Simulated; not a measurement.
The geometry is COD entry 9008916, unchecked; take it as a test cell.

Input and log of a run on TeRh: DFT, PBE, PAW with the program's default frozen-core files, scalar-relativistic.

Command: `dft run input.yaml --threads 1 --pin off --max-ram 4096MiB --backend cpu --events-out ev --progress --plain --runs-dir out` The run took 37 s on 1 thread of Arm Neoverse V2 (shared host), peak memory 0.49 GiB.

```yaml
crystal:
  lattice:
    - [3.9899994106, 0.0, 0.0]
    - [-1.9949997053, 3.4554408507, 0.0]
    - [0.0, 0.0, 5.66]
  atoms:
    - { symbol: Te, position: [0.3333333333, 0.6666666667, 0.25] }
    - { symbol: Te, position: [0.6666666667, 0.3333333333, 0.75] }
    - { symbol: Rh, position: [0.0, 0.0, 0.0] }
    - { symbol: Rh, position: [0.0, 0.0, 0.5] }
kpoints:
  mp_grid: { grid: [10, 10, 6] }
  band_path:
    path:
      - [0.0, 0.0, 0.0]
      - [0.5, 0.0, 0.0]
      - [0.3333333333, 0.3333333333, 0.0]
      - [0.0, 0.0, 0.0]
      - [0.0, 0.0, 0.5]
      - [0.5, 0.0, 0.5]
      - [0.3333333333, 0.3333333333, 0.5]
      - [0.0, 0.0, 0.5]
      - [0.5, 0.0, 0.5]
    npoints: 14
scf:
  occupations: { method: fermi_dirac, width: 0.05 }
hamiltonian:
  xc: pbe
  pseudopotentials: { kind: paw }
output:
  forces: true
  stress: true
  eigenvalues: true
  efg: { contact_densities: true }
  populations: true
  bader: true
  dos: { projected: true, de: 0.2, e_range: [-14, 8] }
  write_density: true
  write_potential: true
  elf: true
  volumetric_format: npy
```

Output:

```
Rh, Te: output.efg is read without spin–orbit coupling, which moves field gradients at and beside such atoms by some per cent and up to a factor of two; PAW files take it under magnetization.noncollinear and magnetization.spin_orbit
Engine: dft
Pseudopotentials: kind: paw
Pseudopotential: Te, paw, valence charge 16, recommended cutoff 420 eV (normal)
Pseudopotential: Rh, paw, valence charge 17, recommended cutoff 420 eV (normal)
Functional definition: PBE
  parameter kappa = 0.804
  parameter beta = 0.06672455060314922
  exchange = pbe_x(kappa = kappa, mu = beta*pi^2/3)
  correlation = pbe_c(beta = beta)
Crystal: 4 atoms, lattice volume = 78.036 Å³
Basis set: ecut = 420 eV, 1543 PW (Γ), exchange–correlation on 54×54×80 points (8 copies of the dense FFT grid, shifted against one another)
Bands: 40, of which v1, the nominal top of the filled ones, is band 33 counted from 1 (32 counted from 0)
Symmetry: 24 space group operations
Space group: P63/mmc (ITA 194), of the structure as read, at distance tolerance 4.3e-5 Å
k-points: 56 of 600
Non-local potential: Te, projectors of the file, l = 0: 2, l = 1: 2, l = 2: 2, l = 3: 2
Non-local potential: Rh, projectors of the file, l = 0: 3, l = 1: 2, l = 2: 2, l = 3: 1
PAW form: soft (Blöchl's): semilocal exchange-correlation on the pseudo side does not see the compensation charge
PAW one-centre angular grid: Te, 590 points (default); XC on 64 Gauss nodes
PAW one-centre angular grid: Rh, 590 points (default); XC on 64 Gauss nodes
Initial density: superposition of atomic densities (neutral atoms: chi_scale 0, normalization atom), corrected by the library's trained network
Initial wavefunctions: pseudopotential atomic-orbital guess
Functional: x = pbe(κ = 0.804, μ = 0.2195149727645171), c = pbe(β = 0.06672455060314922)
SCF iter   1: F=—  HF=-26766.824424 eV  |F-HF|=—  |Δ(HF+E_count)|=         —  Δρ=3.87e-3  dr2=3.22e-3  ethr=1.77e-3  ⟨swp⟩=6.5  Hψ=8881  notcnv=0  defer=3
preconditioner: auto → LDOS  [metal: Δε(μ)=0.026 eV  Ē_g=8.372 eV  σ=0.050 eV  W_gap=0.13  n_scr=22 (ndim 8)  ℏωp=23.0 eV  f_vac=0.010  D(μ)=2.19/eV (n_scr^D=22)  β→1.0]
SCF iter   2: F=—  HF=-26766.825835 eV  |F-HF|=—  |Δ(HF+E_count)|=   1.41e-3  Δρ=1.26e-3  dr2=3.97e-4  ethr=4.89e-6  ⟨swp⟩=2.1  Hψ=4564  notcnv=0  defer=15
SCF iter   3: F=—  HF=-26766.825700 eV  |F-HF|=—  |Δ(HF+E_count)|=   1.35e-4  Δρ=2.76e-4  dr2=2.55e-5  ethr=6.02e-7  ⟨swp⟩=2.0  Hψ=4008  notcnv=0  defer=15
SCF iter   4: F=—  HF=-26766.825705 eV  |F-HF|=—  |Δ(HF+E_count)|=   5.29e-6  Δρ=4.06e-5  dr2=3.82e-7  ethr=3.86e-8  ⟨swp⟩=2.0  Hψ=3862  notcnv=0  defer=15
iter 5 did not close the SCF: its close was put off for the readings that it lacked (scf_convergence_deferred on its scf_iter line)
SCF iter   5: F=-26766.825705 eV  HF=-26766.825705 eV  |F-HF|=2.05e-9  |Δ(HF+E_count)|=   4.19e-8  Δρ=4.99e-6  dr2=9.29e-9  ethr=5.78e-10  ⟨swp⟩=2.0  Hψ=3915  notcnv=0  defer=15
SCF iter   6: F=-26766.825705 eV  HF=-26766.825705 eV  |F-HF|=1.46e-11  |Δ(HF+E_count)|=   1.56e-9  Δρ=1.04e-6  dr2=5.08e-10  ethr=1.41e-11  ⟨swp⟩=9.2  Hψ=15624  notcnv=0
SCF 1 converged in 6 iterations: F = -26766.825705 eV  dr2 = 5.08e-10
  greatest PAW one-centre occupation: 1.000 electrons in one spin orbital (limit 2), on the Rh atom at site 3 (counted from 0), in its partial waves of l = 0
NSCF: frozen V_eff on 113 k-points
SCF converged after 6 iterations
Free energy (F): -26766.825705 eV
Harris-Foulkes:  -26766.825705 eV  (|F-HF|=1.46e-11)
Internal energy: -26766.807039 eV  (E = F + TS)
E sigma→0 (E₀):  -26766.816372 eV
Entropy (-TS):   -0.018666 eV (-4.666 meV/atom)
Fermi energy:    16.716044 eV
--- Per-component energies (eV) ---
  E_band       = -656.616457
  E_kinetic    = 1520.174268
  E_local      = -5802.713107  (includes V_loc(G=0)·N_el)
  E_nonlocal   = 95.468821
  E_hartree    = 2805.519593
  E_xc         = -695.212686
  E_vxc        = -769.503276  (∫ρ·V_xc dr)
  E_paw        = -16504.388869  (= ΣΔE_a)
  E_vpaw       = -1311.082100  (= ΣTr[D̂ρ^β])
  E_aug_tail   = 0.001453  (compensation charges beyond the density's cutoff)
  E_ewald      = -8185.656512
  E_smearing   = -0.018666  (= −TS)
  E_closure    = 0.000000  (closes the sum)
  Σ components = -26766.825705   (vs F -26766.825705, Δ=0.00e0)
--- Forces (eV/Å), atoms counted from 1 ---
  atom   1  Te    -0.00000000    -0.00000000     0.00000000
  atom   2  Te    -0.00000000     0.00000000     0.00000000
  atom   3  Rh     0.00000000    -0.00000000    -0.00000000
  atom   4  Rh     0.00000000     0.00000000     0.00000000
  max |Σ_I F_I| component: 3.47e-18 eV/Å
--- Stress (GPa, compression-positive) ---
        6.369838       0.000000       0.000000
       -0.000000       6.369838       0.000000
        0.000000       0.000000       4.775947
  P = ⅓ Tr σ = 5.8385 GPa (58.385 kbar)
--- PAW observables at the nuclei: V_zz in 10²¹ V/m², potentials from the cell's mean, atoms counted from 1 ---
  atom   1  Te V_zz =    +3.748475   η = 0.0000   by run symmetry: allowed
            electrostatic potential = -8655.013734 V   contact ρ = 1468726.251161 e/Å³
  atom   2  Te V_zz =    +3.748475   η = 0.0000   by run symmetry: allowed
            electrostatic potential = -8655.013734 V   contact ρ = 1468726.251161 e/Å³
  atom   3  Rh V_zz =    +1.038831   η = 0.0000   by run symmetry: allowed
            electrostatic potential = -7024.855787 V   contact ρ = 789857.922354 e/Å³
  atom   4  Rh V_zz =    +1.038831   η = 0.0000   by run symmetry: allowed
            electrostatic potential = -7024.855787 V   contact ρ = 789857.922354 e/Å³
--- Band table (eV; the first three rows and the last of 56) ---
  k-point 0: bands = ["-61.6144", "-61.5941", "-29.7451", "-29.5475", "-29.5475", "-29.5220", "-29.5220", "-29.5000", "-21.1243", "-21.1243", "-21.1157", "-21.1145", "-21.1145", "-21.1144", "-21.1088", "-21.1088", "-21.1069", "-21.1069", "2.6295", "5.2403", "9.6316", "11.2097", "11.2097", "12.5054", "13.4926", "13.4926", "14.0532", "14.0532", "15.3799", "15.3799", "15.7395", "15.7395", "17.1446", "17.6063", "19.2867", "19.8017", "19.8017", "21.3880", "22.2377", "22.2377"]
  k-point 1: bands = ["-61.6131", "-61.5954", "-29.7289", "-29.5458", "-29.5458", "-29.5237", "-29.5237", "-29.5166", "-21.1232", "-21.1232", "-21.1156", "-21.1144", "-21.1142", "-21.1142", "-21.1091", "-21.1091", "-21.1080", "-21.1080", "2.7444", "4.9325", "10.0860", "11.3217", "11.3217", "12.6145", "13.5790", "13.5790", "13.6327", "13.6327", "15.0297", "15.0297", "16.4501", "16.4501", "16.5544", "17.0516", "19.6517", "19.6517", "19.7637", "21.9508", "22.3927", "22.3927"]
  k-point 2: bands = ["-61.6094", "-61.5992", "-29.6845", "-29.5619", "-29.5412", "-29.5412", "-29.5284", "-29.5284", "-21.1201", "-21.1201", "-21.1153", "-21.1147", "-21.1135", "-21.1135", "-21.1108", "-21.1108", "-21.1101", "-21.1101", "3.0815", "4.2801", "11.1387", "11.6525", "11.6525", "12.7583", "12.8792", "12.8792", "13.8265", "13.8265", "14.6242", "14.6242", "15.5641", "16.0909", "17.4692", "17.4692", "19.1924", "19.1924", "20.6570", "22.5961", "22.8087", "22.8087"]
  k-point 55: bands = ["-61.6040", "-61.6040", "-29.6233", "-29.6233", "-29.5398", "-29.5398", "-29.5378", "-29.5378", "-21.1197", "-21.1197", "-21.1166", "-21.1166", "-21.1105", "-21.1105", "-21.1093", "-21.1093", "-21.1080", "-21.1080", "4.6244", "4.6244", "10.5022", "10.5022", "11.4603", "11.4603", "12.4027", "12.4027", "14.2450", "14.2450", "14.4920", "14.4920", "15.2330", "15.2330", "15.7643", "15.7643", "19.5758", "19.5758", "22.1810", "22.1810", "23.1835", "23.1835"]
--- Löwdin populations: 4 sites ---
  site symbol       q [e]
     0     Te     15.7438
     1     Te     15.7438
     2     Rh     17.0767
     3     Rh     17.0767
  spilling = 0.005440 (of n_electrons = 66.000000)
--- Bader charges: 4 sites ---
  site symbol  charge [e]  shift [e]
     0     Te      0.2390     0.0008
     1     Te      0.2390     0.0008
     2     Rh     -0.2390     0.0008
     3     Rh     -0.2390     0.0008
  estimated error of the sums over rays = 4.6e-4 e
```
